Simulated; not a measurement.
MgBr2: the effect of functional

The system is MgBr2.

```
Br Mg
1.0
     3.73222    0.00000    0.00000
    -1.86611    3.23220    0.00000
     0.00000    0.00000    6.13221
Br Mg
2 1
Cartesian
  1.8661 1.0774 4.5992
  0.0000 2.1548 1.5331
  0.0000 0.0000 0.0000
```

The cell isn't the ideal one: volume scaled by 0.94.

Alike in all runs:

```yaml
Program: an electronic-structure code
Task: single point
Potentials_or_basis: all-electron LAPW, scalar-relativistic
Basis_error_allowed: 0.002 eV/atom
k_mesh: 8 × 8 × 5
Occupations: fermi-dirac, width 0.05 eV
Spin: no spin polarisation
```

Task: One run gave: gap on the mesh 4.21 eV; pressure -0.2 GPa; largest force 0.20 eV/Å. Which functional did it use?
A. LDA
B. PBEsol
C. r2SCAN

Result: A.

```csv
functional,cutoff,gap on the mesh (eV),pressure (GPa),largest force (eV/Å)
LDA,185 eV (chosen from the basis error),4.21,-0.2,0.20
PBEsol,185 eV (chosen from the basis error),4.39,1.7,0.10
r2SCAN,184 eV (chosen from the basis error),5.43,2.6,0.13
```

Caveats: an odd mesh through Γ misses points on the zone boundary, where band edges often lie; the cell's inner coordinates are idealised or old, which leaves forces on the atoms; this functional lacks dispersion, which binds the layers, so the pressure and a relaxed spacing across them are unreliable (some runs).

Wall times with 3 atoms in the input: LDA single point, 7.5 s; PBEsol single point, 7.7 s; r2SCAN single point, 8.6 s. They ran on 2 threads of Arm Neoverse V1. Launch command: `dft run input.yaml --threads 2 --pin off --max-ram 6144MiB --backend cpu --events-out ev --progress --plain --runs-dir out`. The times give a sense of scale, and aren't a controlled comparison. The hosts were shared, and the program was a development build.
